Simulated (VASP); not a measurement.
# PtSe2: band structure with PBE+D3(BJ)

PtSe2, a slab with vacuum:

```
Se Pt
1.0
     3.73404    0.00000    0.00000
    -1.86702    3.23377    0.00000
     0.00000    0.00000   25.59300
Se Pt
4 2
Direct
  0.66667 0.33333 0.35144
  0.33333 0.66667 0.45345
  0.66667 0.33333 0.54655
  0.33333 0.66667 0.64856
  0.00000 0.00000 0.40305
  0.00000 0.00000 0.59695
```

```
Program                : VASP 6.6.1
Task                   : band structure
Functional             : PBE
Dispersion             : D3(BJ)
Potentials or basis    : VASP PAW PBE potentials, release 64 (Se, Pt)
Cutoff                 : 520 eV
k mesh                 : 6 × 6 × 1
Occupations            : gaussian, width 0.03 eV
Spin                   : no spin polarisation
Dipole correction      : yes
Further INCAR settings : ALGO = Normal; EDIFF = 1e-06; NBANDS = 31
```

- Largest force: 0.050 eV/Å
- Band gap on the k mesh: 0.72 eV, indirect (least direct gap 1.18 eV)
- Band gap along the path: 0.72 eV, indirect (least direct gap 1.97 eV)
- Dispersion energy per atom: -0.384 eV
- Ionisation potential of the upper face: 5.09 eV

Forces in eV/Å, atoms in the order of the input:
```
Se   0.000  0.000 -0.012
Se   0.000  0.000  0.050
Se   0.000  0.000 -0.050
Se   0.000  0.000  0.012
Pt   0.000  0.000  0.037
Pt   0.000  0.000 -0.037
```

Levels at points of the mesh, in eV from the valence-band top:
```tsv
k point	band 20	band 21	band 22	band 23	band 24	band 25
(0.00, 0.00, 0.00)	-0.63	-0.63	0.00	1.97	1.97	2.49
(0.50, 0.00, 0.00)	-2.45	-2.34	-1.41	1.38	1.60	1.94
```

Wall time 31 s on 4 MPI ranks on AMD EPYC 9R45 (Zen 5), on a shared host, peak memory 0.44 GiB a rank.

Caveat: spin-orbit coupling is left out, which moves the levels of the heavy elements. Expect the measured gap to be larger: semilocal functionals such as PBE lack the derivative discontinuity.
